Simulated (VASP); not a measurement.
The system is Te2Pd.

```
Te Pd
1.0
     4.03650    0.00000    0.00000
    -2.01825    3.49571    0.00000
     0.00000    0.00000    5.12620
Te Pd
2 1
Direct
  0.33333 0.66667 0.25000
  0.66667 0.33333 0.75000
  0.00000 0.00000 0.00000
```

```yaml
Program: VASP 6.6.1
Task: relaxation of cell and atoms
Functional: PBEsol
Dispersion: D3(BJ)
Potentials_or_basis: VASP PAW PBE potentials, release 64 (Te, Pd)
Cutoff: 520 eV
k_mesh: 9 × 9 × 6
Occupations: gaussian, width 0.02 eV
Spin: collinear spin, ferromagnetic start
Starting_moments: "[0, 0, 1] μB"
```

At the start: pressure -1.0 GPa; volume 24.11 Å³/atom.

Problem. How do energy, volume and symmetry change on relaxing?

Solution. Over 19 steps the energy falls by 37.2 meV/atom and the volume is 22.74 Å³/atom (-5.7 %); space group P-3m1 (No. 164, to 0.05 Å); moment 0.00 μB per cell.

The path:
```csv
step,energy change (eV),largest force (eV/Å),pressure (GPa),volume (Å³)
1,0.0000,0.7574,-1.05,72.33
2,-0.0598,0.5983,-0.45,70.69
3,-0.1042,0.2039,1.21,68.11
4,-0.1049,0.1902,1.39,67.84
5,-0.0949,0.2628,-2.60,69.83
6,-0.1105,0.0073,-0.17,68.56
7,-0.1105,0.0035,-0.13,68.55
8,-0.1112,0.0027,-0.05,68.42
9,-0.1116,0.0139,0.06,68.26
10,-0.1116,0.0209,0.09,68.19
11,-0.1115,0.0104,-0.22,68.35
12,-0.1116,0.0094,-0.02,68.26
13,-0.1116,0.0090,-0.01,68.26
14,-0.1116,0.0080,-0.03,68.26
15,-0.1116,0.0087,-0.02,68.26
16,-0.1117,0.0041,-0.01,68.23
17,-0.1117,0.0019,-0.02,68.22
18,-0.1117,0.0029,0.01,68.20
19,-0.1117,0.0003,0.00,68.21
```

Final structure:
```xyz
3
Lattice="4.0072 0.0000 0.0000 -2.0036 3.4704 0.0000 0.0000 0.0000 4.9047" Properties=species:S:1:pos:R:3 pbc="T T T"
Te    0.0000    2.3136    1.3390
Te    2.0036    1.1568    3.5657
Pd    0.0000    0.0000    0.0000
```

Caveat: the PAW data sets were made with another functional, which shifts forces and pressure a little; pairwise dispersion overbinds metals, which lowers pressure and volume.

Timing: the PBEsol+D3(BJ) cell relaxation behind this (3 atoms in its input) took 6.6 min of wall time on 4 MPI ranks of Intel Xeon Platinum 8488C (Sapphire Rapids). Command: `mpirun -np 4 vasp_std > vasp.out`. The host was shared with other jobs.
